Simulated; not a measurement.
A strain series on CsCl (Fm-3m): biaxial in x and y, z held

CsCl (Fm-3m) from a database of computed structures, relaxed with r2SCAN in a plane-wave code, then strained (biaxial in x and y, z held; changes of length per length, axes as in the cell below) with the atoms relaxed again within the symmetry that is left. The symmetry is Fm-3m (No. 225, cubic); conventional cell a = 7.004 Å, 42.95 Å³ an atom. Cs has 6 Cl at 3.50 Å; Cl has 6 Cs at 3.50 Å. No spin polarisation and no zero-point or thermal motion.

```xyz
2
Lattice="0.0000 3.5021 3.5021 3.5021 0.0000 3.5021 3.5021 3.5021 0.0000" Properties=species:S:1:pos:R:3 pbc="T T T"
Cs    0.0000    0.0000    0.0000
Cl    3.5021    3.5021    3.5021
```

Gaps are the least over each mesh (PBE 6×6×6, r2SCAN 6×6×6, HSE06 4×4×4 when unstrained) and the special points, which keep their unstrained names; stress is the change from the unstrained cell, compression positive.

```
strain (%)  gap, PBE (eV)  gap, r2SCAN (eV)  gap, HSE06 (eV)  edges, HSE06  in-plane stress, r2SCAN (GPa)  energy rise, r2SCAN (meV/atom)
     -1.66          4.992             5.548            6.230         X → Γ                          +0.73                             3.2
     -1.04          4.971             5.529            6.209         X → Γ                          +0.43                             1.3
       0.0          4.926             5.486            6.170         X → Γ                           0.00                             0.0
     +3.29          4.706             5.267            5.939         X → Γ                          -0.98                             9.3
```

Between zero and the nearest strains the slope of the HSE06 gap against strain is -0.037 eV per percent for negative and -0.070 for positive strain.

Spin-orbit coupling is left out.

The meshes of the hybrids are coarse, so their gaps aren't converged to the digits shown.

Wall time of the runs with 2 atoms in the input: PBE single point (4 runs), 0.51 to 1.4 s each; r2SCAN single point (4 runs), 1 to 2.9 s each; HSE06 single point (4 runs), 11 to 34 s each. They ran on 4 threads of various Arm Neoverse and Intel Xeon processors. Launch command: `dft run input.yaml --threads 4 --pin off --max-ram 5529MiB --backend cpu --events-out ev --progress --plain --runs-dir out`. Each time covers all that its run computed. The hosts were shared, so the times are rough. The program was a development build.
